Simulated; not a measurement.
MgScBO₄: B-11 NMR of the central transition

Cell: a Materials Project structure (computed, not necessarily an observed phase), atoms as given.

Space group Pmc2_1 (No. 26); a = 3.2624, b = 9.5263, c = 9.5424 Å.

| site | Wyckoff | site symmetry | x | y | z |
| --- | --- | --- | --- | --- | --- |
| Mg1 | 2b | m.. | 0.5000 | 0.4418 | 0.0980 |
| Mg3 | 2b | m.. | 0.5000 | 0.8187 | 0.1189 |
| Sc5 | 2a | m.. | 0.0000 | 0.0567 | 0.9029 |
| Sc7 | 2a | m.. | 0.0000 | 0.6675 | 0.8916 |
| B9 | 2b | m.. | 0.5000 | 0.1281 | 0.1747 |
| B11 | 2a | m.. | 0.0000 | 0.3739 | 0.8261 |
| O13 | 2b | m.. | 0.5000 | 0.3657 | 0.5101 |
| O15 | 2a | m.. | 0.0000 | 0.1320 | 0.4862 |
| O17 | 2b | m.. | 0.5000 | 0.2591 | 0.2342 |
| O19 | 2a | m.. | 0.0000 | 0.2410 | 0.7631 |
| O21 | 2b | m.. | 0.5000 | 0.1150 | 0.0293 |
| O23 | 2a | m.. | 0.0000 | 0.3898 | 0.9695 |
| O25 | 2b | m.. | 0.5000 | 0.0027 | 0.2527 |
| O27 | 2a | m.. | 0.0000 | 0.4956 | 0.7427 |

One atom of each set is listed.

Level of theory: DFT, r2SCAN, plane waves and PAW, scalar-relativistic, 500 eV cutoff, Γ-centred 6×2×2 k-points, Fermi–Dirac smearing 0.02 eV.

B-11 has I = 3/2 and Q = 40.59 mb (Pyykkö 2018); at 23.5 T its Larmor frequency is ν₀ = 321.1 MHz. Only the quadrupole interaction is simulated: positions count from each site's isotropic chemical shift, and J coupling is left out, as are shift anisotropy and dipolar coupling, which fast spinning averages.

Problem. Simulate the second-order pattern (fast magic-angle spinning, Gaussian broadening 0.04 kHz) of site B11 (3 O at 1.38–1.41 Å).

Solution. The calculation gives C_Q = 2.76 MHz and η = 0.16, so ν_Q = 1.38 MHz and the centre of gravity lies at -1.86 ppm (-0.597 kHz).

(offset (kHz), height): (-1.555, 0), (-1.517, 0), (-1.479, 4), (-1.441, 6), (-1.403, 7), (-1.364, 7), (-1.326, 7), (-1.288, 7), (-1.250, 7), (-1.211, 7), (-1.173, 7), (-1.135, 8), (-1.097, 8), (-1.058, 8), (-1.020, 12), (-0.982, 36), (-0.944, 54), (-0.906, 74), (-0.867, 87), (-0.829, 67), (-0.791, 57), (-0.753, 52), (-0.714, 50), (-0.676, 48), (-0.638, 48), (-0.600, 47), (-0.562, 48), (-0.523, 49), (-0.485, 51), (-0.447, 53), (-0.409, 57), (-0.370, 63), (-0.332, 75), (-0.294, 100), (-0.256, 92), (-0.217, 72), (-0.179, 58), (-0.141, 19), (-0.103, 0), (-0.065, 0)

At B11 V_zz stands upright on the plane through its three neighbours (within 1°).

At this cell the r2SCAN pressure is -5 GPa, so with r2SCAN the cell would shrink if it were relaxed. The entry's cell may itself be off. The largest force is 0.4 eV/Å, so the atoms aren't at the calculated equilibrium and relaxing them would move these values.

Time and hardware: the run behind this (28 atoms in its input) needed 2.1 min of wall time on one thread of Arm Neoverse V2. Launch command: `dft run input.yaml --threads 1 --pin off --max-ram 2560MiB --backend cpu --events-out ev --progress --plain --runs-dir out`. The host was shared, and the program was a development build.
